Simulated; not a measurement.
EuS: the effect of functional

The system is EuS.

```
Eu S
1.0
     0.00000    2.91770    2.91770
     2.91770    0.00000    2.91770
     2.91770    2.91770    0.00000
Eu S
1 1
Direct
  0.00000 0.00000 0.00000
  0.50000 0.50000 0.50000
```

The cell isn't the ideal one: volume scaled by 0.94.

Alike in all runs:

```yaml
Program: an electronic-structure code
Task: single point
Potentials_or_basis: all-electron LAPW, scalar-relativistic
Cutoff: 215 eV (chosen from the basis error)
Basis_error_allowed: 0.001 eV/atom
k_mesh: 8 × 8 × 8
Occupations: fermi-dirac, width 0.05 eV
Spin: collinear spin, ferromagnetic start
Starting_moments: "[7.0, 0.0] μB"
```

```csv
functional,pressure (GPa),moment (μB)
LDA,?,?
PBEsol,-2.8,6.96
r2SCAN,1.2,6.99
```

Task: What does the run with functional LDA give?

Result: Pressure -5.0 GPa; moment 6.94 μB.

Caveats: an open f shell can end in a state above the lowest; a cell with one magnetic atom can't hold antiferromagnetic order, which such compounds often take.

Wall time of the runs with 2 atoms in the input: LDA single point, 9.5 s; PBEsol single point, 11 s; r2SCAN single point, 20 s. They ran on 2 threads of Intel Xeon Platinum 8488C (Sapphire Rapids). The times give a sense of scale, and aren't a controlled comparison. The hosts were shared, and the program was a development build.
